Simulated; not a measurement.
Runs of the program on BiBrO. Symmetry: P4/nmm, No. 129, tetragonal system. Conventional cell: a = 3.916 Å, b = 3.916 Å, c = 8.077 Å, α = 90.00°, β = 90.00°, γ = 90.00°. Bi (site symmetry 4mm) is surrounded by 4 O at 2.32 Å. Br (site symmetry 4mm) is surrounded by 4 Bi at 3.18 Å and 4 O at 3.42 Å. Around O (site symmetry -4m2) lie 4 Bi at 2.32 Å.

| task | level | cutoff (eV) | basis error allowed | gap on the mesh (eV) | pressure (GPa) | largest force (eV/Å) |
| --- | --- | --- | --- | --- | --- | --- |
| single point | PBEsol | 321 | 0.001 eV/atom | 2.08 | 0.0 | 0.16 |
| band structure | PBEsol | 297 | 0.002 eV/atom | 2.08 | 0.0 | 0.16 |
| band structure | LDA | 297 | 0.002 eV/atom | 2.05 | (b) | 0.19 |
| band structure | r2SCAN | 297 | 0.002 eV/atom | 2.56 | 1.4 | (a) |

Alike in all rows: potentials or basis all-electron LAPW, scalar-relativistic; no spin polarisation; cell as given; k mesh 7 × 7 × 4; smearing fermi-dirac 0.05 eV.

Question: Fill in the values left out.

Answer: (a) 0.09; (b) -2.6.

Caveats: spin-orbit coupling is left out, which as a rule narrows the gap of such compounds by several tenths of an eV; an odd mesh through Γ misses points on the zone boundary, where band edges often lie (some runs).

A k mesh can miss the band edges, and the runs leave out spin-orbit coupling on Bi, Br.

Not every run made on this cell is shown here.

Wall-clock times with 6 atoms in the input: PBEsol single point, 35 s; LDA band structure, 39 s; r2SCAN band structure, 39 s; PBEsol band structure, 40 s. They ran on 4 threads of Arm Neoverse V1 or Intel Xeon Platinum 8375C (Ice Lake). Each time covers all that its run computed. The hosts were shared, so the times are rough. The program was a development build.
